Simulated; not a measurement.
**Relaxing ZnSe2**

Method: DFT PBE, scalar-relativistic, plane waves, PAW. Cutoff 420 eV, Γ-centred k mesh, Gaussian smearing, no spin polarisation in the final step.

A relaxed cell is given with its space group left out.

```
Zn Se
1.0
     6.36406    0.00000    0.00000
     0.00000    6.36406    0.00000
     0.00000    0.00000    6.36406
Zn Se
4 8
Direct
  0.50000 0.50000 0.00000
  0.50000 0.00000 0.50000
  0.00000 0.50000 0.50000
  0.00000 0.00000 0.00000
  0.10862 0.89138 0.39138
  0.89138 0.39138 0.10862
  0.39138 0.10862 0.89138
  0.60862 0.60862 0.60862
  0.89138 0.10862 0.60862
  0.10862 0.60862 0.89138
  0.60862 0.89138 0.10862
  0.39138 0.39138 0.39138
```

Energies over the elements count from the elements' standard structures at the same level, with no empirical corrections.

(1) What space group does it have?

(2) What is its formation energy per atom?

(3) Is it a metal?

Answers

(1) Pa-3 (No. 205). Conventional cell: a = 6.364 Å. Around Zn lie 6 Se at 2.68 Å; Se has 1 Se at 2.39 Å and 3 Zn at 2.68 Å.

(2) -0.329 eV/atom.

(3) No, the gap on the 4×4×4 mesh is 0.81 eV.

The final run used a 4×4×4 mesh on its 12-atom cell and 0.02 eV smearing.

Cost: 2 runs of about 1.8 core-minutes in all, on Arm Neoverse V1 (shared hosts).